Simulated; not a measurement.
## Na2H6PtO6: ²³Na nuclear quadrupole resonance

Cell: a computed structure from the Materials Project (it need not be an observed phase).

Space group P-3 (No. 147); a = 5.9177, c = 4.6162 Å, γ = 120.00°.

| site | Wyckoff | site symmetry | x | y | z |
| --- | --- | --- | --- | --- | --- |
| Na | 2d | 3.. | 0.6667 | 0.3333 | 0.9541 |
| H | 6g | 1 | 0.1850 | 0.3246 | 0.5933 |
| Pt | 1a | -3.. | 0.0000 | 0.0000 | 0.0000 |
| O | 6g | 1 | 0.2793 | 0.2947 | 0.7518 |

One atom of each set is listed.

Computed with an electronic-structure code: DFT, r2SCAN, plane waves and PAW, scalar-relativistic, 500 eV cutoff, Γ-centred 5×5×5 k-points, Fermi–Dirac smearing 0.02 eV.

²³Na: I = 3/2, Q = 104.0 mb (year-2017 value). Static lattice, zero field.

Task: Predict the zero-field ²³Na lines of each site.

Result: For I = 3/2 there is one line, ν = (|C_Q|/2)(1 + η²/3)^½.

| site | atoms | V_zz (10²¹ V/m²) | C_Q (MHz) | η | line frequencies (MHz) |
| --- | --- | --- | --- | --- | --- |
| Na | 2 | 0.72 | 1.81 | 0.00 | 0.907 |

An axis of threefold or higher order runs through Na, so V_zz lies along it and η is zero.

At this cell the principal stresses reach 5 GPa in size with r2SCAN, which can matter for small gradients. The largest force is 0.6 eV/Å, so the atoms aren't at the calculated equilibrium and relaxing them would move these values.

Hardware: 1 thread of Intel Xeon Platinum 8488C (Sapphire Rapids) (x86_64; 64 cores open to the job, memory cap 2.5 GiB, no GPU), a shared host with a load of 0.7 a core. Wall time 23 s, CPU time 23 s, peak memory 0.91 GiB.
